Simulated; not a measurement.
# CsI: a tetragonal deformation path

The task here is to estimate one member of a computed series from the others.

Method: DFT PBE, scalar-relativistic, plane waves, PAW.

## Starting point

The structure is cubic, space group Pm-3m (No. 221). The conventional cell has a = 4.567 Å, b = 4.567 Å, c = 4.567 Å, α = 90.00°, β = 90.00°, γ = 90.00°. Cs (site symmetry m-3m) has 8 I at 3.95 Å in its first shell of neighbours. Around I (site symmetry m-3m) lie 8 Cs at 3.95 Å.

Structure file:

```cif
data_structure
_symmetry_space_group_name_H-M 'Pm-3m'
_symmetry_Int_Tables_number 221
_cell_length_a 4.5667
_cell_length_b 4.5667
_cell_length_c 4.5667
_cell_angle_alpha 90.000
_cell_angle_beta 90.000
_cell_angle_gamma 90.000
_cell_volume 95.24
loop_
_atom_site_label
_atom_site_type_symbol
_atom_site_symmetry_multiplicity
_atom_site_Wyckoff_symbol
_atom_site_fract_x
_atom_site_fract_y
_atom_site_fract_z
_atom_site_occupancy
Cs1 Cs 1 a 0.00000 0.00000 0.00000 1
I1 I 1 b 0.50000 0.50000 0.50000 1
```

The cell is taken as given, not relaxed at this level.

The first run:

The input, input.yaml:

```yaml
crystal:
  lattice:
    - [4.5667, 0.0, 0.0]
    - [0.0, 4.5667, 0.0]
    - [0.0, 0.0, 4.5667]
  atoms:
    - { symbol: Cs, position: [0.0, 0.0, 0.0] }
    - { symbol: I, position: [0.5, 0.5, 0.5] }
basis:
  ecutwfc: 420
kpoints:
  mp_grid: { grid: [6, 6, 6] }
hamiltonian:
  xc: pbe
scf:
  occupations: { method: gaussian, width: 0.05 }
output:
  forces: true
  stress: true
  eigenvalues: true
  write_density: true
  write_potential: true
  elf: true
  volumetric_format: npy
```

On the command line:

```sh
$ dft run input.yaml --threads 1 --pin off --max-ram 2560MiB --backend cpu --events-out ev --progress --plain --runs-dir out
```

Steps of the session up to this table: The reference: the undisturbed cell on the scan's mesh; ρ = 0.707; Point ρ = 1.414; ρ = 0.850; ρ = 1.200; At ρ = 0.780; At ρ = 1.300; At ρ = 0.920; ρ = 1.100; ρ = 0.650; Point ρ = 1.500; Point ρ = 0.960; ρ = 1.050.

One table of the session follows, with a row left open; its other results are not shown here.

Collected from the runs (energy zero: the undisturbed cell):

| ρ | ΔE (meV/atom) | pressure (GPa) | gap on the mesh (eV) |
| --- | --- | --- | --- |
| 0.650 | 510.3 | 2.7 | 0.60 |
| 0.707 | 288.8 | 1.6 | 1.49 |
| 0.780 | 130.2 | 1.0 | 2.37 |
| 0.850 | 51.2 | 0.8 | 3.01 |
| 0.920 | 12.8 | 0.8 | 3.51 |
| 0.960 | 3.0 | 0.8 | 3.73 |
| 1.000 | 0.0 | 0.8 | 3.89 |
| 1.050 | 4.2 | 0.8 | 3.75 |
| 1.100 | 16.0 | 0.7 | 3.51 |
| 1.200 | 59.8 | 0.7 | 2.98 |
| 1.300 | ? | ? | ? |
| 1.414 | 234.3 | 0.6 | 1.71 |
| 1.500 | 333.8 | 0.7 | 1.18 |

Q: Estimate the row for ρ = 1.300 from the others.

Worked estimate for «ΔE (meV/atom)». A straight line through the neighbours (1.200, 59.8) and (1.414, 234.3) gives 59.8 + (234.3 − 59.8) × (1.300 − 1.200) / (1.414 − 1.200) = 141.3; a parabola fitted to 4 rows on both sides gives 128.0.

**Answer.** ΔE (meV/atom): 128.1; pressure (GPa): 0.6; gap on the mesh (eV): 2.40. In «ΔE (meV/atom)» the line misses by +13.2 and the parabola by -0.1.

Timing: 13 of the runs behind this (PBE single point; inputs of 2 atoms) needed 2.5 to 4.9 s of wall time each (median 3.5 s), on one thread of Arm Neoverse V2. The hosts were shared, and the program was a development build.
